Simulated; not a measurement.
# Polymorphs of NbTe₂

Method: DFT PBE, scalar-relativistic, plane waves, PAW. All cells share a 420 eV cutoff and Γ-centred k meshes spaced at most 0.3 Å⁻¹ (0.19 for metals, 2π included).

These are static lattice energies at zero pressure. Larger cells and other orderings weren't all tried, so the list isn't exhaustive. For metals, differences of a few meV/atom aren't resolved. Weakly bound directions are ill-defined at this level, which has no dispersion term (NbTe2 P-3m1). Spin–orbit coupling is left out. No run with spin kept a moment.

```tsv
#	started from	space group	atoms	V (Å³/atom)	ΔE (meV/atom)	gap on mesh (eV)
1	database cell	C2/m (No. 12)	9	27.6	0	0.00
2	database cell	P-3m1 (No. 164)	3	28.6	36	0.00
3	rutile type	P4_2/mnm (No. 136)	6	29.1	216	0.00
4	tetragonal zirconia type	P4_2/nmc (No. 137)	6	27.3	471	0.00
5	fluorite type	Fm-3m (No. 225)	3	26.9	500	0.00
6	AlB2 type, changed	P6/mmm (No. 191)	3	24.5	1237	0.00
7	cubic Laves (C15) type	Fd-3m (No. 227)	6	25.6	1778	0.00
```

The lowest structure: Space group C2/m (No. 12), monoclinic, a = 15.168 Å, b = 3.656 Å, c = 9.684 Å, β = 112.3°. Nb on Wyckoff site i (2 atoms of the primitive cell) is coordinated by 6 Te at 2.69–2.93 Å; Nb on Wyckoff site a (1 atom of the primitive cell) has 6 Te at 2.85–2.90 Å, 4 Nb at 3.32 Å and 2 Nb at 3.66 Å; around Te on Wyckoff site i (2 atoms of the primitive cell) lie 3 Nb at 2.86–2.93 Å; Te on Wyckoff site i (2 atoms of the primitive cell) is coordinated by 3 Nb at 2.76–2.90 Å; around Te on Wyckoff site i (2 atoms of the primitive cell) lie 3 Nb at 2.69–2.85 Å. Its energy against the elements is -0.46 eV/atom. Formation energies are uncorrected and refer to the lowest elemental structures computed at the same level.

Space group C2/m (No. 12). a = 15.168 Å, b = 3.656 Å, c = 9.684 Å, α = 90.00°, β = 112.29°, γ = 90.00°
| atom | site | symmetry | x | y | z |
| --- | --- | --- | --- | --- | --- |
| Nb | 4i | m | 0.6370 | 0.0000 | 0.2875 |
| Nb | 2a | 2/m | 0.0000 | 0.0000 | 0.0000 |
| Te | 4i | m | 0.7938 | 0.5000 | 0.3862 |
| Te | 4i | m | 0.9956 | 0.0000 | 0.6979 |
| Te | 4i | m | 0.6477 | 0.0000 | 0.0167 |

The second: Space group P-3m1 (No. 164), trigonal, a = 3.684 Å, c = 7.310 Å. Around Nb lie 6 Te at 2.81 Å; around Te lie 3 Nb at 2.81 Å.

Timing: 12 of the runs behind this took 4.8 s to 5.2 min of wall time each (median 98 s), on 1 to 4 threads of various Arm Neoverse and Intel Xeon processors (where recorded). Some hosts were shared, and the program was a development build.
